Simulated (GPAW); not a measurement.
**CaF2 and the effect of the functional**

```xyz
3
Lattice="3.7496 0.0000 0.0000 0.0000 3.7496 0.0000 0.0000 0.0000 3.0229" Properties=species:S:1:pos:R:3 pbc="T T T"
Ca    0.0000    0.0000    1.5114
F     1.8748    0.0000    0.0000
F     0.0000    1.8748    0.0000
```

The cell comes from a database or a generator and needn't be the stable form of this composition.

Kept alike: task band structure; k mesh 6 × 6 × 7; occupations fermi-dirac, width 0.05 eV; no spin polarisation. Program: GPAW, potentials by row: the program's PAW data sets (release 1.2.1) made for this functional (LDA); PAW data sets generated for this functional (PBEsol); GPAW PAW data sets (gpaw-data 1.2.1) (r2SCAN), cutoff 800 eV. The mesh is that of the run's cell of 3 atoms. No spin-orbit coupling.

```csv
functional,band gap (eV),pressure (GPa)
LDA,4.910,-9.22
PBEsol,5.053,-4.96
r2SCAN,5.811,-4.61
```

Pressure is positive in compression; the values hold the error of the finite cutoff, so their zero can differ a little from the energy's minimum. Gaps are the smaller of the mesh's and the band path's.

The band gap runs from 4.910 (LDA) to 5.811 eV (r2SCAN). The pressure runs from -9.22 (LDA) to -4.61 GPa (r2SCAN). A positive pressure means that the functional's own cell is larger than the one given, a negative one that it is smaller.

The two quantities respond differently to the functional: PBEsol stays close to LDA in the gap but close to r2SCAN in the pressure. All three functionals favour a smaller cell, LDA most strongly, in keeping with its usual overbinding. Because the geometry is fixed, the wider r2SCAN gap is an electronic effect, probably from its orbital-dependent potential, which separates the F 2p valence states further from the Ca-derived conduction states.

Even that gap is far below the one known for fluorite CaF2. Semilocal functionals underestimate gaps in ionic fluorides, but the structure probably contributes too. Fluoride here has four Ca neighbours in a plane instead of a tetrahedron, and Ca ions repeat along the short axis at only 3.0229 Å. Such close cation contacts should broaden the empty Ca 4s and 3d bands and lower their edge. The gaps therefore shouldn't be read as predictions for fluorite, and the negative mean pressure doesn't show that this short axis itself would contract.

Wall time of the runs with 3 atoms in the input: PBEsol band structure, 2.3 min; LDA band structure, 2.9 min; r2SCAN band structure, 6.5 min. They ran on one thread of Intel Xeon at 2.5 GHz (Skylake/Cascade Lake). The times give a sense of scale, and aren't a controlled comparison. The hosts were shared with other jobs.
